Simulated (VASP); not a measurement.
## HfS2: Born charges and dielectric tensor with LDA

Crystal: HfS2.

```xyz
3
Lattice="3.6397 0.0000 0.0000 -1.8198 3.1520 0.0000 0.0000 0.0000 6.0556" Properties=species:S:1:pos:R:3 pbc="T T T"
Hf    0.0000    0.0000    0.0000
S     0.0000    2.1014    1.4294
S     1.8198    1.0507    4.6262
```

The cell is a database's computed one.

| Quantity | Value |
| --- | --- |
| Program | VASP 6.6.1 |
| Task | Born charges and dielectric tensor |
| Functional | LDA |
| Potentials or basis | VASP PAW LDA potentials, release 64 (Hf_pv, S) |
| Cutoff | 520 eV |
| k mesh | 8 × 8 × 5 |
| Occupations | fermi-dirac, width 0.05 eV |
| Spin | no spin polarisation |
| Further INCAR settings | ALGO = Normal; EDIFF = 1e-08; IBRION = 8 |

```json
{
  "Band gap on the k mesh": "1.06 eV, indirect (least direct gap 1.77 eV)",
  "Electronic dielectric tensor (diagonal)": "11.27, 11.27, 4.83",
  "Born charges (mean of the diagonal)": "Hf +5.34; S -2.67 e",
  "Highest phonon frequency at Γ, LO-TO splitting left out": "311 cm⁻¹"
}
```

Levels at points of the mesh, in eV from the valence-band top:
```
           k point  band 8  band 9  band 10  band 11  band 12  band 13  band 14  band 15
(0.00, 0.00, 0.00)   -2.77   -0.07    -0.03    -0.03     1.87     1.87     2.53     5.24
(0.50, 0.00, 0.00)   -2.46   -2.43    -1.78    -1.23     1.19     3.89     3.90     6.18
```

Phonon frequencies in cm⁻¹ (negative: imaginary):
```csv
q point,frequencies
"(0.000, 0.000, 0.000)",0 0 0 132 132 252 252 292 311
```

Electronic dielectric tensor:
```
11.27  0.00  0.00
 0.00 11.27  0.00
 0.00  0.00  4.83
```

Born effective charge tensors (e):
atom 1, Hf
```
7.13 0.00 0.00
0.00 7.13 0.00
0.00 0.00 1.75
```
atom 2, S
```
-3.56  0.00  0.00
 0.00 -3.56  0.00
 0.00  0.00 -0.88
```
atom 3, S
```
-3.56  0.00  0.00
 0.00 -3.56  0.00
 0.00  0.00 -0.88
```

Run time: 10 min on 1 thread of Intel(R) Xeon(R) Platinum 8559C (Emerald Rapids) (shared host), peak memory 0.48 GiB.

The gap isn't set beside the measured one, since this odd mesh misses points on the zone boundary.

Caveat: spin-orbit coupling is left out, which moves the levels of the heavy elements; an odd mesh through Γ misses points on the zone boundary, where band edges often lie.
